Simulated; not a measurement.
## MgIn2O4 (Fd-3m)

Method: DFT PBE, scalar-relativistic, plane waves, PAW.

Plane waves to 420 eV, a k mesh through Γ of 6×6×6 on the computed 14-atom cell and Gaussian smearing (0.02 eV); no spin polarisation.

The structure is relaxed at this level of theory with its symmetry kept. Whether it is the stable form of this composition wasn't checked.

```
Mg In O
1.0
     0.00000    4.52518    4.52518
     4.52518    0.00000    4.52518
     4.52518    4.52518    0.00000
Mg In O
2 4 8
Direct
  0.75000 0.75000 0.75000
  0.50000 0.50000 0.50000
  0.62500 0.12500 0.12500
  0.12500 0.12500 0.12500
  0.12500 0.62500 0.12500
  0.12500 0.12500 0.62500
  0.36908 0.36908 0.36908
  0.35725 0.88092 0.88092
  0.88092 0.88092 0.35725
  0.88092 0.35725 0.88092
  0.36908 0.36908 0.89275
  0.36908 0.89275 0.36908
  0.88092 0.88092 0.88092
  0.89275 0.36908 0.36908
```

```
Space group                                                       : Fd-3m (No. 227)
Volume per atom                                                   : 13.24 Å³
Formation energy from the elements' standard states (uncorrected) : -1.853 eV/atom
Kohn–Sham band gap                                                : 1.85 eV
Löwdin character of the top 1 eV of the valence band              : O 2p 94 %
Löwdin character of the lowest 1 eV of the conduction band        : In 5s 31 %, O 2s 23 %, Mg 3s 20 %, O 2p 20 %
```

Cost: 1 run of about 2 core-minutes, on AMD EPYC (Zen 3) (shared hosts).